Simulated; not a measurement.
Si2N2O (Cmc2_1) from a database structure, relaxed with r2SCAN. Space group Cmc2_1 (No. 36), orthorhombic; a = 8.887 Å, b = 5.500 Å, c = 4.856 Å in the conventional setting, 11.87 Å³ an atom. Around Si lie 1 O at 1.62 Å and 3 N at 1.72–1.73 Å; around N lie 3 Si at 1.72–1.73 Å; around O lie 2 Si at 1.62 Å.

The questions ask for values computed with a plane-wave code on this geometry. Calculated for a static, non-magnetic cell.

Given (6×6×6 mesh): The PBE gap is direct at Γ: 5.11 eV.

Q: How does the gap change from PBE to r2SCAN (6×6×6)?

A: With r2SCAN the gap is 5.61 eV and direct, at Γ. The gap differs by +0.50 eV from PBE's.

Q: How does the gap change from PBE to HSE06 (4×4×4)?

A: The HSE06 gap is direct at Γ: 6.61 eV. The gap differs by +1.50 eV from PBE's.

Q: What does PBE0 give for the gap (4×4×4 mesh)?

A: PBE0 gives a direct gap of 7.36 eV at Γ. The gap differs by +2.25 eV from PBE's.

Q: Roughly how does the cost of the PBE0 run (4×4×4) compare with r2SCAN's (6×6×6)?

A: About 9 times as much (2.5 core-minutes against 17 core-seconds, on 4 threads of AMD EPYC 9B45 (Zen 5) (shared host)).

Q: Relaxed again with PBEsol, is the cell stable at the zone centre, and where do its optical modes lie?

A: All optical modes at Γ are real, from 178 to 1052 cm⁻¹ without the longitudinal term; this says nothing of other wave vectors. With the long-range field the highest mode reaches 1198 cm⁻¹.

The meshes of the hybrids are coarse, so their gaps aren't converged to the digits shown.
